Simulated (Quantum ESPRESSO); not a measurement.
The system is NdN.

```
Nd N
1.0
     0.00000    2.56600    2.56600
     2.56600    0.00000    2.56600
     2.56600    2.56600    0.00000
Nd N
1 1
Direct
  0.50000 0.50000 0.50000
  0.00000 0.00000 0.00000
```

Base run:

```yaml
Program: Quantum ESPRESSO 7.5
Functional: PBEsol
Potentials_or_basis: SSSP 1.3 efficiency PBE
Cutoff: 816 eV
Density_cutoff: 6531 eV
k_mesh: 9 × 9 × 9
Occupations: fermi-dirac, width 0.05 eV
Spin: collinear spin, ferromagnetic start
Starting_moments: "[3.0, 0.0] μB"
Hubbard_terms: Nd f U = 4 eV
```

Its results: band gap on the k mesh none (metal or under the smearing width); pressure -3.2 GPa; net moment 3.00 μB per cell; site moments Nd +2.93; N -0.11 μB.

Q: The run is repeated on the same cell with these changes: hubbard terms from Nd f U = 4 eV to Nd f U = 8 eV. What comes out?

A: Band gap on the k mesh none (metal or under the smearing width); pressure -0.9 GPa; net moment 2.99 μB per cell; site moments Nd +2.93; N -0.11 μB.

Caveats: the potentials were made for another functional, which shifts forces and pressure; the magnetic or orbital state may not be the lowest; spin-orbit coupling is left out, which moves the levels of the heavy elements.

Time and hardware: of two timed runs behind this (PBEsol+U single point; inputs of 2 atoms), the shorter needed 80 s of wall time and the longer 2.5 min, on one thread of Intel Xeon 6975P-C (Granite Rapids). Launch command: `OMP_NUM_THREADS=1 pw.x -in pw.in > pw.out`. The hosts were shared, so the times are rough.
